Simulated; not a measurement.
A crystal relaxed with r2SCAN+rVV10 in a PAW code has space group C2/m (No. 12) and a = 6.029 Å, b = 10.449 Å, c = 5.939 Å, β = 108.7°.

| atom | site | x | y | z |
| --- | --- | --- | --- | --- |
| Xx | 4g | 0.5000 | 0.3334 | 0.0000 |
| Cl | 8j | 0.2474 | 0.3251 | 0.2301 |
| Cl | 4i | 0.7775 | 0.0000 | 0.7682 |

r2SCAN gives an indirect gap of 2.18 eV, from Y to k = (0.438, 0.438, -3/8); the least direct gap is 2.21 eV at Y. The lowest empty level at Y lies only 31 meV higher, so the place of the conduction bottom isn't settled. With HSE06 the valence top lies at Y and the conduction bottom at k = (0.438, 0.438, -3/8), 3.34 eV higher; the smallest vertical gap, at Y, is 3.36 eV. The lowest empty level at Y lies only 23 meV higher, so the place of the conduction bottom isn't settled. With PBE0 the valence top lies at Y and the conduction bottom at k = (0.438, 0.438, -3/8), 4.10 eV higher; the smallest vertical gap, at Y, is 4.12 eV. The lowest empty level at Y lies only 21 meV higher, so the place of the conduction bottom isn't settled. Meshes: r2SCAN 6×6×4, HSE06 4×4×4, PBE0 4×4×4. r2SCAN's ε∞ is 5.2 along x and y, 3.5 along z.

Q: Which element is Xx?
A. Co
B. Rh
C. Ir

A: C. Xx is Ir: an 8-atom cell of IrCl3 (C2/m) from a materials database. Around Ir lie 6 Cl at 2.35 Å; around Cl lie 2 Ir at 2.35 Å.

No spin polarisation and no zero-point or thermal motion.

Spin-orbit coupling is left out, which matters wherever the heavy atoms make up the band edges.

Where an edge lies off the special points, it is a point of the mesh or the k point where a search put PBE's edge or least direct gap, reused for the other functionals, whose own edges may lie a little apart.

Coordinates of k points refer to the reciprocal vectors of the primitive cell of the runs.

The meshes of the hybrids are coarse, so their gaps aren't converged to the digits shown.

Run times: 7 timed runs behind this (inputs of 8 atoms) took 9.2 s to 3.7 min of wall time each (median 68 s), on 4 threads of Arm Neoverse V1. Among them: PBE band structure, 9.2 s; r2SCAN single point, 16 s; r2SCAN+rVV10 relaxation, 68 s; HSE06 single point, 2.8 min; PBE0 single point, 2.9 min. Launch command: `dft run input.yaml --threads 4 --pin off --max-ram 5529MiB --backend cpu --events-out ev --progress --plain --runs-dir out`. Each time covers all that its run computed. The hosts were shared, and the program was a development build.
